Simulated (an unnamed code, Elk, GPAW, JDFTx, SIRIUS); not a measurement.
TePb: band gap by level of theory

```cif
data_structure
_symmetry_space_group_name_H-M 'Fm-3m'
_symmetry_Int_Tables_number 225
_cell_length_a 6.4620
_cell_length_b 6.4620
_cell_length_c 6.4620
_cell_angle_alpha 90.000
_cell_angle_beta 90.000
_cell_angle_gamma 90.000
_cell_volume 269.84
loop_
_atom_site_label
_atom_site_type_symbol
_atom_site_symmetry_multiplicity
_atom_site_Wyckoff_symbol
_atom_site_fract_x
_atom_site_fract_y
_atom_site_fract_z
_atom_site_occupancy
Pb1 Pb 4 a 0.00000 0.00000 0.00000 1
Te1 Te 4 b 0.50000 0.00000 0.00000 1
```

| rung | level | program and potentials | cutoff (eV) | k mesh | task | core time | chip | band gap (eV) | miss (eV) | notes |
| --- | --- | --- | --- | --- | --- | --- | --- | --- | --- | --- |
| GGA | PBEsol | unnamed code, PAW datasets made for the crystal | 240 | 6 × 6 × 6 | single point | 3.3 s | Arm Neoverse V2 | 0.66 | +0.47 | 10 valence electrons an atom on average |
| GGA | PBE | unnamed code, all-electron LAPW, scalar-relativistic | - | 5 × 5 × 5 | band structure | 15 s | Arm Neoverse V2 | 0.73 | +0.54 | from the band path |
| LDA | LDA | Elk, all-electron APW+lo | - | 7 × 7 × 7 | band structure | - | Intel Xeon 6975P-C Granite Rapids | 0.65 | +0.46 | from the band path |
| GGA | PBE | Elk, all-electron APW+lo | - | 7 × 7 × 7 | band structure | - | Arm Neoverse V2 | 0.73 | +0.54 | from the band path |
| GGA | PBEsol | SIRIUS, PseudoDojo 0.4.1 PBE standard (scalar relativistic) | 1102 | 6 × 6 × 6 | single point | - | Intel Xeon 6975P-C Granite Rapids | 0.67 | +0.48 | potentials made for PBE; 15 valence electrons an atom on average |
| LDA | LDA | SIRIUS, PseudoDojo 0.4.1 PBE standard (scalar relativistic) | 1102 | 6 × 6 × 6 | single point | - | Intel Xeon 6975P-C Granite Rapids | 0.65 | +0.46 | potentials made for PBE; 15 valence electrons an atom on average |
| LDA | LDA | JDFTx, PseudoDojo-SR-LDA-0.4.1-standard with smoothed tails | 1088 | 7 × 7 × 7 | band structure | - | Intel Xeon Platinum 8488C Sapphire Rapids | 0.66 | +0.47 | 15 valence electrons an atom on average; from the band path |
| GGA | PBE | GPAW, PAW data sets generated for this functional | 600 | 6 × 6 × 6 | band structure | - | AMD EPYC 9R14 Zen 4 | 0.69 | +0.50 | 10 valence electrons an atom on average |
| GGA | PBE | Elk, all-electron APW+lo, large basis | - | 7 × 7 × 7 | band structure | - | Arm Neoverse V2 | 0.73 | +0.54 | from the band path |
| model potential | TB-mBJ | Elk, all-electron APW+lo | - | 7 × 7 × 7 | band structure | - | Arm Neoverse V2 | 1.11 | +0.92 | from the band path |

Times are single runs on shared hosts, so they are rough; meshes, cutoffs and the tasks' sizes weigh on the time. All rows: no spin polarisation. Gaps are the least found on the k mesh or the band path, and a mesh can miss the band edges. The cell comes from a database and isn't always the measured one. Meshes differ between rows, which moves values too. All levels ran on this one cell, unrelaxed unless noted. Meshes are those of the run's cell of 2 atoms unless a note names another. Misses use the values as printed. Runs on faulty files, with rough fits or with known faults for this quantity aren't shown. No row holds spin-orbit coupling.

By rung: LDA 0.65 to 0.66; GGA 0.66 to 0.73; model potential 1.11 (eV). Measured: 0.19 eV at 4.2 K (a printed reference work). Closest is LDA with SIRIUS, PseudoDojo 0.4.1 PBE standard (scalar relativistic) (+0.46 eV), and PBE misses by +0.54 eV on plain settings. The runs are for a static lattice, while measurements hold temperature and zero-point motion; rows without SOC leave out spin-orbit coupling, which moves the band edges where heavy atoms are present.
